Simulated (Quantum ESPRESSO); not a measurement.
Runs of Quantum ESPRESSO 7.5 on AlAs. It takes space group F-43m (No. 216, cubic). The conventional cell has a = 5.661 Å, b = 5.661 Å, c = 5.661 Å, α = 90.00°, β = 90.00°, γ = 90.00°. As (site symmetry -43m) has 4 Al at 2.45 Å as nearest neighbours. Around Al (site symmetry -43m) lie 4 As at 2.45 Å. 

```csv
task,level,potentials or basis,spin,cutoff (eV),form of the LDA correlation,gap on the mesh (eV),pressure (GPa)
band structure,LDA,PseudoDojo 0.4 FR PBE standard,"SOC, no magnetisation",1143,PZ81,(c),(a)
band structure,PBEsol,GBRV 1.5 PBEsol,off,612,-,1.32,0.7
band structure,PBE,PseudoDojo 0.4 FR PBE standard,"SOC, no magnetisation",1143,-,1.34,(b)
band structure,revPBE,PseudoDojo 0.4.1 SR PBE standard,off,1143,-,1.48,3.5
```

Alike in all rows: cell as given; k mesh 8 × 8 × 8; smearing fermi-dirac 0.05 eV.

Q: Fill in the values left out.

A: (a) -0.6; (b) 2.6; (c) 1.27.

Caveats: the potentials were made for another functional, which shifts forces and pressure (some runs); some levels on the path didn't converge (some runs).

A k mesh can miss the band edges, and rows without SOC leave out spin-orbit coupling on As.

The runs don't all hold the same shells in valence.

Wall-clock times with 2 atoms in the input: PBEsol band structure, 25 s; revPBE band structure, 59 s; LDA band structure with spin-orbit coupling, 4.5 min; PBE band structure with spin-orbit coupling, 4.5 min. They ran on one thread of Arm Neoverse V2. Each time covers all that its run computed. The hosts were shared with other jobs.
